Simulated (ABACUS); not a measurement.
LiAg under changes of volume

One of the cells (15.897 Å³/atom); the others are scaled copies at fixed shape and fractional positions:

```xyz
2
Lattice="3.1680 0.0000 0.0000 0.0000 3.1680 0.0000 0.0000 0.0000 3.1680" Properties=species:S:1:pos:R:3 pbc="T T T"
Ag    1.5840    1.5840    1.5840
Li    0.0000    0.0000    0.0000
```

- Program: ABACUS 3.10.1
- Functional: PBE
- Potentials or basis: PseudoDojo NC SR 0.4.1 PBE standard
- Cutoff: 1116 eV
- Density cutoff: 4463 eV
- Basis: plane waves
- k mesh: 8 × 8 × 8
- Occupations: fermi-dirac, width 0.05 eV
- Spin: no spin polarisation

```csv
volume (Å³/atom),energy over the lowest point (meV/atom),pressure (GPa)
14.944,?,?
15.261,5.34,2.3
15.579,1.67,1.2
15.897,0.00,0.3
16.215,0.10,-0.6
16.533,1.79,-1.3
16.851,4.89,-2.0
```

Question: What does the run at 14.944 Å³/atom give?

Answer: Energy over the lowest point 11.24 meV/atom; pressure 3.4 GPa.

Worked out: A Birch-Murnaghan fit of order 3 (a polynomial in V^(-2/3)) to the other rows has its minimum at 16.04 Å³/atom with B0 = V·E''(V) = 43 GPa and B' = 4.8. It gives 11.22 meV/atom at 14.944 Å³/atom, against the run's 11.24, and -dE/dV = 3.6 GPa, against 3.4.

Energies are extrapolated to zero smearing.

Time and hardware: 7 timed runs behind this (PBE equation of state; inputs of 2 atoms) needed 4.8 to 5 s of wall time each (median 4.8 s), on 4 MPI ranks of Intel Xeon Platinum 8488C (Sapphire Rapids). Launch command: `OMP_NUM_THREADS=1 mpirun -np 4 abacus > log`. The hosts were shared with other jobs, which can slow a run.
